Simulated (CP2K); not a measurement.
# AgI under changes of volume

One of the cells (33.902 Å³/atom); the others are scaled copies at fixed shape and fractional positions:

```xyz
2
Lattice="4.5771 0.0000 0.0000 2.2886 3.9639 0.0000 2.2886 1.3213 3.7372" Properties=species:S:1:pos:R:3 pbc="T T T"
I     6.8657    3.9639    2.8029
Ag    0.0000    0.0000    0.0000
```

Measurements of this composition are mostly on another form, of space group No. 229.

* Program: CP2K 2026.2
* Functional: PBE
* Potentials or basis: POTENTIAL_UZH I GTH-PBE-q7, Ag GTH-PBE-q11; TZVP-MOLOPT-PBE-GTH basis
* Density cutoff: 6123 eV
* k mesh: 7 × 7 × 7
* Occupations: fermi-dirac, width 0.05 eV
* Spin: no spin polarisation

```tsv
volume (Å³/atom)	energy over the lowest point (meV/atom)	pressure (GPa)
31.868	77.94	5.8
32.546	55.63	4.7
33.224	37.63	3.8
33.902	?	?
34.580	12.72	2.2
35.258	5.01	1.5
35.936	0.00	0.9
```

Question: What does the run at 33.902 Å³/atom give?

Answer: Energy over the lowest point 23.46 meV/atom; pressure 2.9 GPa.

Worked out: A Birch-Murnaghan fit of order 3 (a polynomial in V^(-2/3)) to the other rows has no minimum within the range. It gives 23.47 meV/atom at 33.902 Å³/atom, against the run's 23.46, and -dE/dV = 2.9 GPa, against 2.9.

Energies are extrapolated to zero smearing.

Caveats: the basis of atomic orbitals isn't converged, which shifts pressures, moduli and gaps.

Timing: 7 timed runs behind this (PBE single point; inputs of 2 atoms) took 29 to 38 s of wall time each (median 33 s), on one thread of Intel Xeon Platinum 8375C (Ice Lake). Launch command: `OMP_NUM_THREADS=1 cp2k.psmp -i agi_eos.inp -o agi_eos.out`. The hosts were shared with other jobs, which can slow a run.
